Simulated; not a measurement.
NbC (Niobocarbide) under changes of volume

One of the cells (11.158 Å³/atom); the others are scaled copies at fixed shape and fractional positions:

```xyz
2
Lattice="0.0000 2.2346 2.2346 2.2346 0.0000 2.2346 2.2346 2.2346 0.0000" Properties=species:S:1:pos:R:3 pbc="T T T"
Nb    0.0000    0.0000    0.0000
C     2.2346    2.2346    2.2346
```

- Program: an electronic-structure code
- Functional: PBE
- Potentials or basis: built-in PAW
- Cutoff: 420 eV (not typed: the program's choice for these potentials)
- k mesh: 10 × 10 × 10
- Occupations: fermi-dirac, width 0.05 eV
- Spin: no spin polarisation

| volume (Å³/atom) | energy over the lowest point (meV/atom) | pressure (GPa) |
| --- | --- | --- |
| 10.488 | 57.23 | 25.3 |
| 10.711 | 27.78 | 17.1 |
| 10.934 | 9.11 | 9.8 |
| 11.158 | ? | ? |
| 11.381 | 0.00 | -2.8 |
| 11.604 | 7.72 | -8.2 |
| 11.827 | 22.57 | -13.0 |

What does the run at 11.158 Å³/atom give?

Energy over the lowest point 0.17 meV/atom; pressure 3.2 GPa.

Worked out: A Birch-Murnaghan fit of order 3 (a polynomial in V^(-2/3)) to the other rows has its minimum at 11.27 Å³/atom with B0 = V·E''(V) = 301 GPa and B' = 4.2. It gives 0.15 meV/atom at 11.158 Å³/atom, against the run's 0.17, and -dE/dV = 3.1 GPa, against 3.2.

Energies are extrapolated to zero smearing.

Cost: 7 timed runs behind this (PBE single point; inputs of 2 atoms) took 0.82 to 1.5 s of wall time each (median 1 s), on one thread of Intel Xeon at 2.3 GHz. Launch command: `dft run input.yaml --threads 1 --pin off --max-ram 3584MiB --backend cpu --events-out ev --progress --plain --runs-dir out`. The hosts were shared, so the times are rough. The program was a development build.
